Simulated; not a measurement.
Runs of the program on BN. It takes space group F-43m (No. 216, cubic). The conventional cell has a = 3.626 Å, b = 3.626 Å, c = 3.626 Å, α = 90.00°, β = 90.00°, γ = 90.00°. N (site symmetry -43m) is surrounded by 4 B at 1.57 Å. Around B (site symmetry -43m) lie 4 N at 1.57 Å. The cell is a database's computed one.

| task | level | potentials or basis | k mesh | cutoff (eV) | basis error allowed | gap on the mesh (eV) | pressure (GPa) | V0 of scaled cells (Å³/atom) | B0 (GPa) |
| --- | --- | --- | --- | --- | --- | --- | --- | --- | --- |
| equation of state | r2SCAN | all-electron LAPW, scalar-relativistic | 13 × 13 × 13 | - | 0.001 eV/atom | - | - | (b) | 391 |
| single point | HSE06 | all-electron PAW datasets made for the crystal | 8 × 8 × 8 | 580 | - | 5.77 | -9.5 | - | - |
| equation of state | PBEsol | all-electron LAPW, scalar-relativistic | 13 × 13 × 13 | - | 0.001 eV/atom | - | - | 5.86 | (c) |
| single point | PBE0 | all-electron PAW datasets made for the crystal | 8 × 8 × 8 | 580 | - | 6.54 | -9.5 | - | - |
| single point | PBE | all-electron PAW datasets made for the crystal | 8 × 8 × 8 | 520 | - | 4.46 | (a) | - | - |

Alike in all rows: no spin polarisation; cell as given; smearing fermi-dirac 0.05 eV.

Problem. Estimate the missing entries.

Solution. (a) -0.4; (b) 5.88; (c) 386.

A k mesh can miss the band edges.

Wall time of the runs with 2 atoms in the input: PBE single point, 11 s; PBEsol equation of state, 2.2 min; r2SCAN equation of state, 2.3 min; PBE0 single point, 5 min; HSE06 single point, 5.7 min. They ran on one thread of Intel Xeon at 2.5 GHz (Skylake/Cascade Lake). This isn't a like-for-like benchmark. The hosts were shared, so the times are rough. The program was a development build.
